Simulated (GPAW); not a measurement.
The system is HfN.

```
Hf N
1.0
     0.00000    2.25600    2.25600
     2.25600    0.00000    2.25600
     2.25600    2.25600    0.00000
Hf N
1 1
Direct
  0.00000 0.00000 0.00000
  0.50000 0.50000 0.50000
```

Program: GPAW 26.7.0. Alike in all runs: cell as given; cutoff (eV) 800.

Order these runs on this cell by their pressure, lowest first.
A. level PBE+U; potentials or basis GPAW PAW data sets (gpaw-data 1.2.1), pw; spin off; U Hf d U = 6.2 eV; k mesh 8 × 8 × 8; smearing fermi-dirac 0.05 eV; band path GXWKGLUWLK,UX; band points 80
B. level RPBE; potentials or basis the program's PAW data sets (release 1.2.1) made for this functional, pw; spin off; k mesh 10 × 10 × 10; smearing fermi-dirac 0.05 eV; band path GXWKGLUWLK,UX; band points 60
C. level rSCAN; potentials or basis GPAW PAW data sets (gpaw-data 1.2.1), pw; spin SOC, no magnetisation; k mesh 8 × 8 × 8; smearing fermi-dirac 0.05 eV; band path GXWKGLUWLK,UX; band points 80; spin axis theta (degrees) 0; spin axis phi (degrees) 0
D. level PBE; potentials or basis GPAW PAW data sets (gpaw-data 1.2.1), pw; spin off; k mesh 10 × 10 × 10; smearing gaussian 0.026 eV
E. level PBE+U; potentials or basis GPAW PAW data sets (gpaw-data 1.2.1), pw; spin off; U Hf d U = 8 eV; k mesh 8 × 8 × 8; smearing fermi-dirac 0.05 eV; band path GXWKGLUWLK,UX; band points 80

C (1.9 GPa), D (6.7 GPa), B (12.0 GPa), A (33.2 GPa), E (42.2 GPa).

Caveats: the pressure on the cell as given is tens of GPa (some runs); U without spin polarisation on a metal has little footing (some runs); spin-orbit coupling was added after a scalar SCF, so levels and gaps hold it while energy, forces, pressure and moments don't (some runs); the PAW data sets were made with another functional, which shifts forces and pressure a little (some runs).

Not every run made on this cell is shown here.

Wall time of the runs with 2 atoms in the input: PBE single point, 18 s; PBE+U band structure (2 runs), 39 to 41 s each; RPBE band structure, 42 s; rSCAN band structure, 1.9 min. They ran on one thread of Arm Neoverse V1 or Arm Neoverse V2. This isn't a like-for-like benchmark. The hosts were shared with other jobs.
